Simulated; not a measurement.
O in its lowest state found on the top face of a (101) slab of TaN (P-6m2 (No. 187)), 8 planes, outer planes N (top) and Ta (bottom); 1 a cell of 11.29 Å², its atoms last:

```
CELL_PARAMETERS angstrom
2.93615 0.00000 0.00000
-1.46808 3.84536 0.00000
0.00000 0.00000 25.04037
ATOMIC_POSITIONS crystal
Ta 0.43219 0.86439 0.33945
N 0.71863 0.43727 0.35215
Ta 0.15083 0.30165 0.41563
N 0.43727 0.87453 0.42832
Ta 0.87231 0.74445 0.49255
N 0.16337 0.32653 0.50300
Ta 0.59117 0.18215 0.58298
N 0.89412 0.78794 0.57219
O 0.61220 0.22356 0.65064
```

Computed with DFT r2SCAN, scalar-relativistic, plane waves, PAW. Plane waves to 500 eV, a k mesh through Γ of 10×8×1 on the computed 9-atom cell and Gaussian smearing (0.10 eV); no spin polarisation. A dipole correction removes the field between periodic images along c.

The clean top face has a work function of 3.55 eV. Adsorption changes the slab's dipole along +c by Δp = -0.3404 e·Å a cell (-1.63 D an adsorbate).

Q: What change of work function does the Helmholtz equation give?

A: A sheet of dipoles makes a step in an electron's potential energy of −e·Δp/(ε0·A), and e/ε0 = 180.95 eV·Å for Δp in e·Å: −180.95 × (-0.3404)/11.29 = +5.46 eV. This is the change of φ(top) − φ(bottom). If the bottom face is unmoved, φ(top) becomes 9.00 eV.

Q: How does that compare with the calculation?

A: φ(top) changes by +5.30 eV and φ(bottom) by -0.16 eV, so their difference changes by +5.46 eV. The slab is thin enough for the adsorbate to shift the Fermi level against the bottom face too.

Q: What does the sign say about the electrons?

A: The change of dipole points into the surface (negative end outward), so the work function rises. Electrons gather on the vacuum side. Δp also holds the adsorbate's own dipole and the moves of the surface atoms, so it isn't a charge transfer alone.

Spin-orbit coupling is left out, which matters for the bands of heavy elements.

The reference crystal is a form of TaN, which isn't its usual structure.

Wall time of the runs, where recorded: r2SCAN cell relaxation (2 atoms), 22 s on one thread; r2SCAN single point, 4.9 min on 8 threads; r2SCAN relaxation (3 runs, 8 to 9 atoms), 7 to 17 min each on 2 threads. They ran on various AMD EPYC, Arm Neoverse and Intel Xeon processors (where recorded). Launch command of the longest: `dft run input.yaml --threads 2 --pin off --max-ram 5120MiB --backend cpu --events-out ev --progress --plain --runs-dir out`. This isn't a like-for-like benchmark. Some hosts were shared, and the program was a development build.
